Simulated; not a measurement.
FeI2:

```
I Fe
1.0
     4.04000    0.00000    0.00000
    -2.02000    3.49874    0.00000
     0.00000    0.00000    6.75000
I Fe
2 1
Direct
  0.66667 0.33333 0.75000
  0.33333 0.66667 0.25000
  0.00000 0.00000 0.00000
```

Alike in all runs: program unnamed; functional PBEsol; potentials or basis built-in PAW; cutoff 420 eV (not typed: the program's choice for these potentials); k mesh 6 × 6 × 4; occupations fermi-dirac, width 0.05 eV.

Only the start or the spin constraint differs. Which run ends lowest in energy?
A. collinear spin, ferromagnetic start of up to 3 μB; fixed moment 3
B. collinear spin, ferromagnetic start of up to 3.8 μB; fixed moment 3.8
C. collinear spin, ferromagnetic start of up to 1.5 μB; fixed moment 1.5
D. collinear spin, ferromagnetic start of up to 2.2 μB; fixed moment 2.2
E. collinear spin, ferromagnetic start of up to 0.8 μB; fixed moment 0.8
F. collinear spin, ferromagnetic start of up to 4.5 μB; fixed moment 4.5

B.

| start | free energy over the lowest (meV/atom) | net moment (μB) | site or absolute moments (μB) | gap |
| --- | --- | --- | --- | --- |
| collinear spin, ferromagnetic start of up to 2.2 μB; fixed moment 2.2 | 231.7 | 2.20 | I -0.06; Fe +2.30 | - |
| collinear spin, ferromagnetic start of up to 0.8 μB; fixed moment 0.8 | 401.2 | 0.80 | I -0.05; Fe +0.93 | - |
| collinear spin, ferromagnetic start of up to 1.5 μB; fixed moment 1.5 | 327.2 | 1.50 | I -0.07; Fe +1.63 | - |
| collinear spin, ferromagnetic start of up to 4.5 μB; fixed moment 4.5 | 192.2 | 4.50 | I +0.22; Fe +3.69 | - |
| collinear spin, ferromagnetic start of up to 6 μB; fixed moment 6 | 1068.8 | 6.00 | I +0.43; Fe +4.29 | - |
| collinear spin, ferromagnetic start of up to 3.8 μB; fixed moment 3.8 | 0.0 | 3.80 | I +0.12; Fe +3.38 | - |
| collinear spin, program default start; fixed moment 0 | 424.9 | 0.00 | - | - |
| collinear spin, ferromagnetic start of up to 3 μB; fixed moment 3 | 107.2 | 3.00 | I -0.00; Fe +2.93 | - |

All polarised runs hold their moment fixed, so the table maps the energy against it. A still lower state may exist.

Caveats: the total moment is fixed, so each spin has its own Fermi level; the magnetic or orbital state may not be the lowest (some runs).

Timing: 8 timed runs behind this (PBEsol single point; inputs of 3 atoms) took 1.6 to 7.6 s of wall time each (median 3.6 s), on 2 threads of Intel Xeon Platinum 8559C (Emerald Rapids). Launch command: `dft run input.yaml --threads 2 --pin off --max-ram 5632MiB --backend cpu --events-out ev --progress --plain --runs-dir out`. The hosts were shared, and the program was a development build.
